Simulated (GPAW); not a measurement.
Crystal: Nb3Sn.

```
Sn Nb
1.0
     5.28210    0.00000    0.00000
     0.00000    5.28210    0.00000
     0.00000    0.00000    5.28210
Sn Nb
2 6
Direct
  0.50000 0.50000 0.50000
  0.00000 0.00000 0.00000
  0.00000 0.50000 0.25000
  0.00000 0.50000 0.75000
  0.50000 0.25000 0.00000
  0.75000 0.00000 0.50000
  0.50000 0.75000 0.00000
  0.25000 0.00000 0.50000
```

| Item | Value |
| --- | --- |
| Program | GPAW 26.7.0 |
| Task | relaxation of cell and atoms |
| Functional | PBEsol |
| Dispersion | D3 |
| Potentials or basis | PAW data sets generated in the run's folder for this functional |
| Cutoff | 600 eV |
| Basis | pw |
| k mesh | 4 × 4 × 4 |
| Occupations | fermi-dirac, width 0.05 eV |
| Spin | no spin polarisation |

At the start: pressure -8.1 GPa; volume 18.42 Å³/atom.

Q: How do energy, volume and symmetry change on relaxing?

A: Over 4 steps the energy falls by 23.3 meV/atom and the volume is 17.55 Å³/atom (-4.7 %); space group Pm-3n (No. 223, to 0.05 Å).

The path:
```csv
step,energy change (eV),largest force (eV/Å),pressure (GPa),volume (Å³)
1,0.0000,0.0000,-8.11,147.37
2,-0.0357,0.0000,-7.35,146.64
3,-0.1863,0.0000,0.47,140.04
4,-0.1866,0.0000,-0.02,140.41
```

Final structure:
```xyz
8
Lattice="5.1976 0.0000 0.0000 0.0000 5.1976 0.0000 0.0000 0.0000 5.1976" Properties=species:S:1:pos:R:3 pbc="T T T"
Sn    2.5988    2.5988    2.5988
Sn    0.0000    0.0000    0.0000
Nb    0.0000    2.5988    1.2994
Nb    0.0000    2.5988    3.8982
Nb    2.5988    1.2994    0.0000
Nb    3.8982    0.0000    2.5988
Nb    2.5988    3.8982    0.0000
Nb    1.2994    0.0000    2.5988
```

Caveat: the real-space grid changes only in steps as the cell moves; pairwise dispersion overbinds metals, which lowers pressure and volume.

Cost: the PBEsol+D3 cell relaxation behind this (8 atoms in its input) needed 5.4 min of wall time on one thread of Arm Neoverse V2. The host was shared with other jobs.
